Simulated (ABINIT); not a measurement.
YSi:

```
Y Si
1.0
     2.14330   -5.28377    0.00000
     2.14330    5.28377    0.00000
     0.00000    0.00000    3.83365
Y Si
2 2
Direct
  0.85937 0.14063 0.25000
  0.14063 0.85937 0.75000
  0.57552 0.42448 0.25000
  0.42448 0.57552 0.75000
```

The cell is a database's computed one.

Base run:

| Property | Result |
| --- | --- |
| Program | ABINIT 10.8.3 (patched build) |
| Functional | PBEsol |
| Potentials or basis | PseudoDojo NC SR PBEsol v0.4.1 standard |
| Cutoff | 980 eV |
| k mesh | 5 × 5 × 5 |
| Occupations | fermi-dirac, width 0.05 eV |
| Spin | no spin polarisation |

Its results: band gap on the k mesh none (metal or under the smearing width); pressure -2.7 GPa; largest force 0.079 eV/Å.

Task: The run is repeated on the same cell with these changes: potentials or basis from PseudoDojo NC SR PBEsol v0.4.1 standard to PseudoDojo NC SR PBEsol v0.4 stringent; cutoff from 980 eV to 816 eV. What comes out?

Result: Band gap on the k mesh none (metal or under the smearing width); pressure -3.1 GPa; largest force 0.078 eV/Å.

Caveats: the cutoff is short for stress, so the pressure is rough (some runs).

Run times: of two timed runs behind this (PBEsol single point; inputs of 4 atoms), the shorter needed 95 s of wall time and the longer 2.1 min, on one thread of Arm Neoverse V1. Launch command: `abinit run.abi > log 2>&1`. The hosts were shared, so the times are rough.
